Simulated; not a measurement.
Method: DFT PBE, scalar-relativistic, plane waves, PAW. Settings: cutoff 420 eV, Γ-centred meshes spaced at most about 0.3 Å⁻¹, and about 0.25 Å⁻¹ or finer for metals (2π included), Gaussian smearing. No spin polarisation.

All energies are static (0 K, no zero-point motion).

Question: Order these relaxed structures of ZrAs₂ by energy, lowest first, with the energy over the lowest of them.
A.

```
CELL_PARAMETERS angstrom
0.00000 3.89764 3.89764
3.89764 0.00000 3.89764
3.89764 3.89764 0.00000
ATOMIC_POSITIONS crystal
Zr 0.50000 0.50000 0.50000
Zr 0.75000 0.75000 0.75000
As 0.12500 0.12500 0.12500
As 0.62500 0.12500 0.12500
As 0.12500 0.12500 0.62500
As 0.12500 0.62500 0.12500
```

B.

```
CELL_PARAMETERS angstrom
-1.88064 1.88064 8.30596
1.88064 -1.88064 8.30596
1.88064 1.88064 -8.30596
ATOMIC_POSITIONS crystal
Zr 0.63710 0.63710 0.00000
Zr 0.36290 0.36290 0.00000
As 0.19263 0.19263 0.00000
As 0.80737 0.80737 0.00000
As 0.50000 0.00000 0.50000
As 0.00000 0.50000 0.50000
```

C.

```
CELL_PARAMETERS angstrom
-2.50085 2.50085 2.72256
2.50085 -2.50085 2.72256
2.50085 2.50085 -2.72256
ATOMIC_POSITIONS crystal
Zr 0.00000 0.00000 0.00000
As 0.75000 0.25000 0.50000
As 0.25000 0.75000 0.50000
```

D.

```
CELL_PARAMETERS angstrom
-1.78543 1.78543 4.37027
1.78543 -1.78543 4.37027
1.78543 1.78543 -4.37027
ATOMIC_POSITIONS crystal
Zr 0.00000 0.00000 0.00000
As 0.34181 0.34181 0.00000
As 0.65819 0.65819 0.00000
```

E.

```
CELL_PARAMETERS angstrom
6.84614 0.00000 0.00000
0.00000 3.71781 0.00000
0.00000 0.00000 9.12139
ATOMIC_POSITIONS crystal
Zr 0.77225 0.75000 0.83799
Zr 0.22775 0.25000 0.16201
Zr 0.72775 0.25000 0.33799
Zr 0.27225 0.75000 0.66201
As 0.91739 0.75000 0.14739
As 0.08261 0.25000 0.85261
As 0.58261 0.25000 0.64739
As 0.41739 0.75000 0.35261
As 0.88010 0.75000 0.54249
As 0.11990 0.25000 0.45751
As 0.61990 0.25000 0.04249
As 0.38010 0.75000 0.95751
```

Answer: E (0 meV/atom), B (88 meV/atom), D (123 meV/atom), C (403 meV/atom), A (885 meV/atom). Forms: E Pnma; B I4/mmm; D I4/mmm; C I4/mmm; A cubic Laves (C15) type, Fd-3m. Counting As atoms around Zr (those within 1.25 times the shortest such distance or 1.15 times the sum of covalent radii, 1.27 where that leaves under three): E has Zr 9; B has Zr 9; D has Zr 10; C has Zr 8; A has Zr 12. E holds As–As chains (shortest 2.60 Å) (bonds between like non-metal atoms; other contacts aren't counted). Origin: A, B, C and D, invented; E, reached from a cell as deposited in COD, among other starts.

Cells relaxed within their symmetry can be saddle points. Some types were kept out of the candidates beforehand, so the set may lack a known form.
